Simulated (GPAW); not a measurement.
# AlIr (Pm-3m) in GPAW: reference runs

How does AlIr come out in PBEsol? The cell is run as given and disturbed.

Program: GPAW 26.7.0. These are calculated values, not measurements. Logs are shortened: lines on timing, memory, paths and dates and some standing lists are left out, and cuts for length are marked. The log counts tension as positive stress, the text compression.

## 1. Starting point

It takes space group Pm-3m (No. 221, cubic). The conventional cell has a = 2.995 Å, b = 2.995 Å, c = 2.995 Å, α = 90.00°, β = 90.00°, γ = 90.00°. Ir (site symmetry m-3m) has 8 Al at 2.59 Å as nearest neighbours. Al (site symmetry m-3m) has 8 Ir at 2.59 Å as nearest neighbours.

The cell comes from a database or a generator and needn't be the stable form of this composition.

## 2. Single point, PBEsol

run.py reads:

```python
from ase import Atoms
from ase.dft.bandgap import bandgap
from ase.io import write
from ase.units import GPa
from gpaw import GPAW, PW, setup_paths

setup_paths.insert(0, '.')

atoms = Atoms(['Ir', 'Al'],
              cell=[[2.99455485, 0.0, 0.0],
                    [0.0, 2.99455485, 0.0],
                    [0.0, 0.0, 2.99455485]],
              scaled_positions=[[0.5, 0.5, 0.5],
                                [0.0, 0.0, 0.0]],
              pbc=True)

calc = GPAW(mode=PW(600),
            xc='PBEsol',
            kpts={'size': (9, 9, 9), 'gamma': True},
            occupations={'name': 'fermi-dirac', 'width': 0.05},
            nbands=19,
            convergence={'density': 1e-05, 'energy': 1e-05},
            maxiter=150,
            txt='gpaw.txt')
atoms.calc = calc
energy = atoms.get_potential_energy()
forces = atoms.get_forces()
stress = atoms.get_stress()
calc.write('gs.gpw')
write('result.traj', atoms)
print(f'Energy: {energy:.6f} eV')
print('Forces (eV/A):')
print(forces.round(4))
print('Stress (GPa):', (stress / GPa).round(3))
print('Fermi level:', round(calc.get_fermi_level(), 4), 'eV')
print(f'Gap: {bandgap(calc)[0]:.4f} eV, direct: {bandgap(calc, direct=True)[0]:.4f} eV')
```

Potentials or basis: PAW data sets generated in the run's folder for this functional, pw.

Launch:

```bash
$ gpaw-setup -f PBEsol Al Ir
$ OMP_NUM_THREADS=1 python run.py
```

gpaw.txt:

```text
__  _  _
 | _ |_)|_||  |
 |__||  | ||/\| - 26.7.0

Input parameters:
  mode=PW(ecut=600.0),
  convergence={'density': 1e-05, 'energy': 1e-05},
  kpts=MonkhorstPack(size=(9, 9, 9), gamma=True),
  maxiter=150,
  nbands=19,
  occupations=Occupations(name='fermi-dirac', width=0.05),
  xc=XC(name='PBEsol')

Diagonalizing LCAO Hamiltonian
Converting LCAO to pw mode
   .------.
  /|      |
 * |      |
 | |  Ir  |
 | .------.
 |/      /
 Al-----*

Atoms  # Å, Bohr magnetons
|   | symbol |        x |        y |        z |    initial magnetic moments |
|---|--------|----------|----------|----------|-----------------------------|
| 0 |     Ir | 1.497277 | 1.497277 | 1.497277 | ( 0.0000,  0.0000,  0.0000) |
| 1 |     Al | 0.000000 | 0.000000 | 0.000000 | ( 0.0000,  0.0000,  0.0000) |

Unit cell  # Å
| periodic |        x |        y |        z |  lengths |    angles |
|----------|----------|----------|----------|----------|-----------|
|      yes | 2.994555 | 0.000000 | 0.000000 | 2.994555 | 90.000000 |
|      yes | 0.000000 | 2.994555 | 0.000000 | 2.994555 | 90.000000 |
|      yes | 0.000000 | 0.000000 | 2.994555 | 2.994555 | 90.000000 |

Number of symmetries: 48
Symmetry operations  # r_c * U_cc + t_c -> r_c
|    | kind |            matrix            |
|----|------|------------------------------|
|  0 |  E   |  1, 0, 0,  0, 1, 0,  0, 0, 1 |
|  1 |  σ   |  1, 0, 0,  0, 1, 0,  0, 0,-1 |
|  2 |  σ   |  1, 0, 0,  0, 0, 1,  0, 1, 0 |
|  3 |  C4  |  1, 0, 0,  0, 0, 1,  0,-1, 0 |
|  4 |  C4  |  1, 0, 0,  0, 0,-1,  0, 1, 0 |
|  5 |  σ   |  1, 0, 0,  0, 0,-1,  0,-1, 0 |
|  6 |  σ   |  1, 0, 0,  0,-1, 0,  0, 0, 1 |
|  7 |  C2  |  1, 0, 0,  0,-1, 0,  0, 0,-1 |
|  8 |  σ   |  0, 1, 0,  1, 0, 0,  0, 0, 1 |
|  9 |  C2  |  0, 1, 0,  1, 0, 0,  0, 0,-1 |
| 10 |  C3  |  0, 1, 0,  0, 0, 1,  1, 0, 0 |
| 11 |  S6  |  0, 1, 0,  0, 0, 1, -1, 0, 0 |
| 12 |  S6  |  0, 1, 0,  0, 0,-1,  1, 0, 0 |
| 13 |  C3  |  0, 1, 0,  0, 0,-1, -1, 0, 0 |
| 14 |  C4  |  0, 1, 0, -1, 0, 0,  0, 0, 1 |
| 15 |  S4  |  0, 1, 0, -1, 0, 0,  0, 0,-1 |
| 16 |  C3  |  0, 0, 1,  1, 0, 0,  0, 1, 0 |
| 17 |  S6  |  0, 0, 1,  1, 0, 0,  0,-1, 0 |
| 18 |  σ   |  0, 0, 1,  0, 1, 0,  1, 0, 0 |
| 19 |  C4  |  0, 0, 1,  0, 1, 0, -1, 0, 0 |
| 20 |  C2  |  0, 0, 1,  0,-1, 0,  1, 0, 0 |
| 21 |  S4  |  0, 0, 1,  0,-1, 0, -1, 0, 0 |
| 22 |  S6  |  0, 0, 1, -1, 0, 0,  0, 1, 0 |
| 23 |  C3  |  0, 0, 1, -1, 0, 0,  0,-1, 0 |
| 24 |  S6  |  0, 0,-1,  1, 0, 0,  0, 1, 0 |
| 25 |  C3  |  0, 0,-1,  1, 0, 0,  0,-1, 0 |
| 26 |  C4  |  0, 0,-1,  0, 1, 0,  1, 0, 0 |
| 27 |  σ   |  0, 0,-1,  0, 1, 0, -1, 0, 0 |
| 28 |  S4  |  0, 0,-1,  0,-1, 0,  1, 0, 0 |
| 29 |  C2  |  0, 0,-1,  0,-1, 0, -1, 0, 0 |
| 30 |  C3  |  0, 0,-1, -1, 0, 0,  0, 1, 0 |
| 31 |  S6  |  0, 0,-1, -1, 0, 0,  0,-1, 0 |
| 32 |  C4  |  0,-1, 0,  1, 0, 0,  0, 0, 1 |
| 33 |  S4  |  0,-1, 0,  1, 0, 0,  0, 0,-1 |
| 34 |  S6  |  0,-1, 0,  0, 0, 1,  1, 0, 0 |
| 35 |  C3  |  0,-1, 0,  0, 0, 1, -1, 0, 0 |
| 36 |  C3  |  0,-1, 0,  0, 0,-1,  1, 0, 0 |
| 37 |  S6  |  0,-1, 0,  0, 0,-1, -1, 0, 0 |
| 38 |  σ   |  0,-1, 0, -1, 0, 0,  0, 0, 1 |
| 39 |  C2  |  0,-1, 0, -1, 0, 0,  0, 0,-1 |
| 40 |  σ   | -1, 0, 0,  0, 1, 0,  0, 0, 1 |
| 41 |  C2  | -1, 0, 0,  0, 1, 0,  0, 0,-1 |
| 42 |  C2  | -1, 0, 0,  0, 0, 1,  0, 1, 0 |
| 43 |  S4  | -1, 0, 0,  0, 0, 1,  0,-1, 0 |
| 44 |  S4  | -1, 0, 0,  0, 0,-1,  0, 1, 0 |
| 45 |  C2  | -1, 0, 0,  0, 0,-1,  0,-1, 0 |
| 46 |  C2  | -1, 0, 0,  0,-1, 0,  0, 0, 1 |
| 47 |  i   | -1, 0, 0,  0,-1, 0,  0, 0,-1 |

BZ-sampling:
  Number of BZ points: 729
  Number of IBZ points: 35

  Monkhorst-Pack size: [9, 9, 9]
  Monkhorst-Pack shift: [0, 0, 0]

K-points  # in reciprocal-cell coordinates
|     |                                coordinates |     weight |
|-----|--------------------------------------------|------------|
|   0 | (  0.00000000,   0.00000000,   0.00000000) | 0.00137174 |
|   1 | (  0.11111111,   0.00000000,   0.00000000) | 0.00823045 |
|   2 | (  0.11111111,   0.11111111,   0.00000000) | 0.01646091 |
|   3 | (  0.11111111,   0.11111111,   0.11111111) | 0.01097394 |
|   4 | (  0.22222222,   0.00000000,   0.00000000) | 0.00823045 |
|   5 | (  0.22222222,   0.11111111,   0.00000000) | 0.03292181 |
|   6 | (  0.22222222,   0.11111111,   0.11111111) | 0.03292181 |
|   7 | (  0.22222222,   0.22222222,   0.00000000) | 0.01646091 |
|   8 | (  0.22222222,   0.22222222,   0.11111111) | 0.03292181 |
|   9 | (  0.22222222,   0.22222222,   0.22222222) | 0.01097394 |
| ... |                                            |            |
|  34 | (  0.44444444,   0.44444444,   0.44444444) | 0.01097394 |

Plane wave coefficients: 922
Cutoff: 600.0 eV

Spin-components: 1 (collinear spins)
Bands:           19
Projectors:      11
Spin-degeneracy: 2
Datatype:        complex128

Parallelization:
  kpt:    1
  domain: 1
  band:   1

Density:
  Valence electrons: 18.0
  Components: 1
  Grid points: [18 18 18]
  Charge: 0.0  # |e|

Potential:
  Grid points: [18 18 18]

species:
  Ir:
    name:    Iridium
    Z:       77.0
    valence: 15
    core:    62
    charge:  0.0  # [|e|]
    compensation charges:
      type: gauss
      rc: 0.40  # [Å]
      lmax: 2
    cutoffs:
      filter: 2.40  # [Å]
      core: 2.36  # [Å]
    projectors
    | kind |    occ | energy [eV] | rcut [Å] |
    |------|--------|-------------|----------|
    |   6s |  2.000 |      -6.350 |    1.296 |
    |   5p |  6.000 |     -54.763 |    1.328 |
    |   6p |  0.000 |      -1.184 |    1.328 |
    |   5d |  7.000 |      -7.197 |    1.286 |
    |    s |        |      20.861 |    1.296 |
    |    d |        |      20.014 |    1.286 |

    Using partial waves for Ir as LCAO basis

  Al:
    name:    Aluminium
    Z:       13.0
    valence: 3
    core:    10
    charge:  0.0  # [|e|]
    compensation charges:
      type: gauss
      rc: 0.34  # [Å]
      lmax: 2
    cutoffs:
      filter: 1.91  # [Å]
      core: 2.36  # [Å]
    projectors
    | kind |    occ | energy [eV] | rcut [Å] |
    |------|--------|-------------|----------|
    |   3s |  2.000 |      -7.715 |    1.085 |
    |   3p |  1.000 |      -2.689 |    1.085 |
    |    s |        |      19.497 |    1.085 |
    |    p |        |      24.522 |    1.085 |
    |    d |        |       0.000 |    1.085 |

    Using partial waves for Al as LCAO basis

Reference energy: -490938.009548  # eV

eigensolver:
  PPCG
  Converge bands: occupied
  niter=2

density mixing:
  MSR1-Mixer
  Pratt-step length: 0.05
  Maximum mixing coefficient: 0.75
  Old densities: 10
  SVD Regularization: 0.005
  Good broyden scale: 1.0
  Trust region scale: 1.0
  Backstep threshold: 4.0
  History deletion threshold: 6.0
  Fourier metric: weight=20.0, sigma=0.015

occupation numbers:
  Fermi-Dirac:
    width: 0.0500  # eV

poisson solver:
  ecut: 4800.0  # eV

xc functional:
  name: PBEsol with 2 nearest neighbor stencil

convergence criteria:
- Maximum integral of absolute [dens]ity change: 1e-05 electrons / valence electron
- Maximum [total energy] change in last 3 cyles: 1e-05 eV / valence electron
- Maximum integral of absolute [eigenst]ate change: 4e-08 eV^2 / valence electron
maximum number of iterations: 150

SCF iterations
|iter     | |      energy | eigst |  dens |
|---------|-|-------------|-------|-------|
|iter:   1| |  -16.227966 | +0.35 |       |
|iter:   2| |  -16.226006 | -2.73 | -1.33 |
|iter:   3| |  -16.228174 | -2.32 | -1.36 |
|iter:   4| |  -16.237114 | -3.00 | -1.91 |
|iter:   5| |  -16.237792 | -4.22 | -2.51 |
|iter:   6| |  -16.237812 | -4.96 | -2.90 |
|iter:   7| |  -16.237809c| -6.73 | -4.23 |
|iter:   8| |  -16.237812c| -7.26 | -4.14 |
|iter:   9| |  -16.237812c| -8.54c| -5.52c|

Converged in 9 steps
Energy contributions relative to reference atoms: (reference = -490938.009548)

Energy contributions:
  Kinetic:          11.637099
  Coulomb:          -8.244332
  Zero:             -0.231846
  External:          0.000000
  Xc:              -19.396623
  Entropy:          -0.004221
  Spinorbit:         0.000000
  ----------------------------
  Free energy:     -16.239922
  Extrapolated:    -16.237812

dipole moment: (-5.111638, -5.111638, -5.111638)  # |e|*Ang

Fermi level: 12.528
Eigenvalues  # (at kpt = [0.000, 0.000, 0.000])
| band index |      eig [eV] | occ [0-2] |
|------------|---------------|-----------|
|          0 |       -37.034 |     2.000 |
|          1 |       -37.034 |     2.000 |
|          2 |       -37.034 |     2.000 |
|          3 |         0.333 |     2.000 |
|          4 |         6.744 |     2.000 |
|          5 |         6.744 |     2.000 |
[... 9 lines left out ...]
|         15 |        30.882 |     0.000 |
|         16 |        30.882 |     0.000 |
|        ... |               |           |
|         18 |        33.074 |     0.000 |

No gap
No difference between direct/indirect transitions

Forces  # eV/Ang
|        x |        y |        z |
|----------|----------|----------|
| -0.00000 | -0.00000 | -0.00000 |  # Ir   0
|  0.00000 |  0.00000 |  0.00000 |  # Al   1

Stress tensor  # eV/Ang^3
|         x |         y |        z |
|-----------|-----------|----------|
|  0.004815 | -0.000000 | 0.000000 |
| -0.000000 |  0.004815 | 0.000000 |
|  0.000000 |  0.000000 | 0.004815 |

# Writing to gs.gpw (mode='')
```

Run time: 13 s. Hardware: 1 thread of Arm Neoverse V2, shared host; peak memory 0.14 GiB.

Results:

| Item | Value |
| --- | --- |
| Free energy | -16.2399 eV |
| Pressure | -0.8 GPa |
| Band gap on the k mesh | none (metal or under the smearing width) |

Levels at points of the mesh, in eV from the Fermi level:
```
           k point  band 6  band 7  band 8  band 9  band 10  band 11  band 12  band 13
(0.00, 0.00, 0.00)   -5.78   -1.71   -1.71   -1.71     4.30     4.30     4.30     9.93
```

Spin-orbit coupling is left out, which matters for the levels of Ir.

## 3. Single point, PBEsol (atoms moved at random, drawn with an rms of 0.05 Å)

Edit run.py of step 2 so:

```diff
@@ -12,4 +12,4 @@
                     [0.0, 0.0, 2.99455485]],
-              scaled_positions=[[0.5, 0.5, 0.5],
-                                [0.0, 0.0, 0.0]],
+              scaled_positions=[[0.513149, 0.503539, 0.486059],
+                                [0.013663, -0.000396, 0.000451]],
               pbc=True)
```

Potentials or basis: PAW data sets generated in the run's folder for this functional, pw.

Launch:

```bash
$ gpaw-setup -f PBEsol Al Ir
$ OMP_NUM_THREADS=1 python run.py
```

gpaw.txt:

```text
__  _  _
 | _ |_)|_||  |
 |__||  | ||/\| - 26.7.0

Input parameters:
  mode=PW(ecut=600.0),
  convergence={'density': 1e-05, 'energy': 1e-05},
  kpts=MonkhorstPack(size=(9, 9, 9), gamma=True),
  maxiter=150,
  nbands=19,
  occupations=Occupations(name='fermi-dirac', width=0.05),
  xc=XC(name='PBEsol')

Diagonalizing LCAO Hamiltonian
Converting LCAO to pw mode
   .------.
  /|      |
 * |      |
 | |  Ir  |
 | Al-----.
 |/      /
 *------*

Atoms  # Å, Bohr magnetons
|   | symbol |        x |         y |        z |    initial magnetic moments |
|---|--------|----------|-----------|----------|-----------------------------|
| 0 |     Ir | 1.536653 |  1.507875 | 1.455530 | ( 0.0000,  0.0000,  0.0000) |
| 1 |     Al | 0.040915 | -0.001186 | 0.001351 | ( 0.0000,  0.0000,  0.0000) |

Unit cell  # Å
| periodic |        x |        y |        z |  lengths |    angles |
|----------|----------|----------|----------|----------|-----------|
|      yes | 2.994555 | 0.000000 | 0.000000 | 2.994555 | 90.000000 |
|      yes | 0.000000 | 2.994555 | 0.000000 | 2.994555 | 90.000000 |
|      yes | 0.000000 | 0.000000 | 2.994555 | 2.994555 | 90.000000 |

Number of symmetries: 1
Symmetry operations  # r_c * U_cc + t_c -> r_c
|   | kind |            matrix            |
|---|------|------------------------------|
| 0 |  E   |  1, 0, 0,  0, 1, 0,  0, 0, 1 |

BZ-sampling:
  Number of BZ points: 729
  Number of IBZ points: 365

  Monkhorst-Pack size: [9, 9, 9]
  Monkhorst-Pack shift: [0, 0, 0]

K-points  # in reciprocal-cell coordinates
|     |                                coordinates |     weight |
|-----|--------------------------------------------|------------|
|   0 | (  0.00000000,   0.00000000,   0.00000000) | 0.00137174 |
|   1 | (  0.00000000,   0.00000000,   0.11111111) | 0.00274348 |
|   2 | (  0.00000000,   0.00000000,   0.22222222) | 0.00274348 |
|   3 | (  0.00000000,   0.00000000,   0.33333333) | 0.00274348 |
|   4 | (  0.00000000,   0.00000000,   0.44444444) | 0.00274348 |
|   5 | (  0.00000000,   0.11111111,  -0.44444444) | 0.00274348 |
|   6 | (  0.00000000,   0.11111111,  -0.33333333) | 0.00274348 |
|   7 | (  0.00000000,   0.11111111,  -0.22222222) | 0.00274348 |
|   8 | (  0.00000000,   0.11111111,  -0.11111111) | 0.00274348 |
|   9 | (  0.00000000,   0.11111111,   0.00000000) | 0.00274348 |
| ... |                                            |            |
| 364 | (  0.44444444,   0.44444444,   0.44444444) | 0.00274348 |

Plane wave coefficients: 922
Cutoff: 600.0 eV

Spin-components: 1 (collinear spins)
Bands:           19
Projectors:      11
Spin-degeneracy: 2
Datatype:        complex128

Parallelization:
  kpt:    1
  domain: 1
  band:   1

Density:
  Valence electrons: 18.0
  Components: 1
  Grid points: [18 18 18]
  Charge: 0.0  # |e|

Potential:
  Grid points: [18 18 18]

species:
  Ir:
    name:    Iridium
    Z:       77.0
    valence: 15
    core:    62
    charge:  0.0  # [|e|]
    compensation charges:
      type: gauss
      rc: 0.40  # [Å]
      lmax: 2
    cutoffs:
      filter: 2.40  # [Å]
      core: 2.36  # [Å]
    projectors
    | kind |    occ | energy [eV] | rcut [Å] |
    |------|--------|-------------|----------|
    |   6s |  2.000 |      -6.350 |    1.296 |
    |   5p |  6.000 |     -54.763 |    1.328 |
    |   6p |  0.000 |      -1.184 |    1.328 |
    |   5d |  7.000 |      -7.197 |    1.286 |
    |    s |        |      20.861 |    1.296 |
    |    d |        |      20.014 |    1.286 |

    Using partial waves for Ir as LCAO basis

  Al:
    name:    Aluminium
    Z:       13.0
    valence: 3
    core:    10
    charge:  0.0  # [|e|]
    compensation charges:
      type: gauss
      rc: 0.34  # [Å]
      lmax: 2
    cutoffs:
      filter: 1.91  # [Å]
      core: 2.36  # [Å]
    projectors
    | kind |    occ | energy [eV] | rcut [Å] |
    |------|--------|-------------|----------|
    |   3s |  2.000 |      -7.715 |    1.085 |
    |   3p |  1.000 |      -2.689 |    1.085 |
    |    s |        |      19.497 |    1.085 |
    |    p |        |      24.522 |    1.085 |
    |    d |        |       0.000 |    1.085 |

    Using partial waves for Al as LCAO basis

Reference energy: -490938.009548  # eV

eigensolver:
  PPCG
  Converge bands: occupied
  niter=2

density mixing:
  MSR1-Mixer
  Pratt-step length: 0.05
  Maximum mixing coefficient: 0.75
  Old densities: 10
  SVD Regularization: 0.005
  Good broyden scale: 1.0
  Trust region scale: 1.0
  Backstep threshold: 4.0
  History deletion threshold: 6.0
  Fourier metric: weight=20.0, sigma=0.015

occupation numbers:
  Fermi-Dirac:
    width: 0.0500  # eV

poisson solver:
  ecut: 4800.0  # eV

xc functional:
  name: PBEsol with 2 nearest neighbor stencil

convergence criteria:
- Maximum integral of absolute [dens]ity change: 1e-05 electrons / valence electron
- Maximum [total energy] change in last 3 cyles: 1e-05 eV / valence electron
- Maximum integral of absolute [eigenst]ate change: 4e-08 eV^2 / valence electron
maximum number of iterations: 150

SCF iterations
|iter     | |      energy | eigst |  dens |
|---------|-|-------------|-------|-------|
|iter:   1| |  -16.221673 | +0.37 |       |
|iter:   2| |  -16.219581 | -2.72 | -1.33 |
|iter:   3| |  -16.220870 | -2.31 | -1.36 |
|iter:   4| |  -16.229695 | -3.01 | -1.92 |
|iter:   5| |  -16.230395 | -4.21 | -2.51 |
|iter:   6| |  -16.230414 | -4.98 | -2.91 |
|iter:   7| |  -16.230411c| -6.71 | -4.19 |
|iter:   8| |  -16.230413c| -7.34 | -4.14 |
|iter:   9| |  -16.230414c| -8.02c| -5.19c|

Converged in 9 steps
Energy contributions relative to reference atoms: (reference = -490938.009548)

Energy contributions:
  Kinetic:          11.775154
  Coulomb:          -8.359339
  Zero:             -0.232113
  External:          0.000000
  Xc:              -19.412011
  Entropy:          -0.004208
  Spinorbit:         0.000000
  ----------------------------
  Free energy:     -16.232518
  Extrapolated:    -16.230414

dipole moment: (-4.822747, 5.123053, -5.174834)  # |e|*Ang

Fermi level: 12.527
Eigenvalues  # (at kpt = [0.000, 0.000, 0.000])
| band index |      eig [eV] | occ [0-2] |
|------------|---------------|-----------|
|          0 |       -37.036 |     2.000 |
|          1 |       -37.035 |     2.000 |
|          2 |       -37.034 |     2.000 |
|          3 |         0.333 |     2.000 |
|          4 |         6.740 |     2.000 |
|          5 |         6.742 |     2.000 |
[... 9 lines left out ...]
|         15 |        30.832 |     0.000 |
|         16 |        30.832 |     0.000 |
|        ... |               |           |
|         18 |        33.085 |     0.000 |

No gap
No difference between direct/indirect transitions

Forces  # eV/Ang
|        x |        y |        z |
|----------|----------|----------|
|  0.01145 | -0.08786 |  0.31915 |  # Ir   0
| -0.01148 |  0.08782 | -0.31916 |  # Al   1

Stress tensor  # eV/Ang^3
|         x |        y |         z |
|-----------|----------|-----------|
|  0.003464 | 0.000023 | -0.000085 |
|  0.000023 | 0.003510 |  0.000651 |
| -0.000085 | 0.000651 |  0.004099 |

# Writing to gs.gpw (mode='')
```

Wall time 94 s (1 thread of Arm Neoverse V2, shared host); peak memory 0.3 GiB.

Results:

```yaml
Free_energy: -16.2325 eV
Pressure: -0.6 GPa
Largest_force: 0.331 eV/Å
Band_gap_on_the_k_mesh: none (metal or under the smearing width)
```

Forces on the atoms (eV/Å):
```
Ir   0.011 -0.088  0.319
Al  -0.011  0.088 -0.319
```

Stress tensor (GPa, compression positive):
```
-0.55  0.00  0.01
 0.00 -0.56 -0.10
 0.01 -0.10 -0.66
```
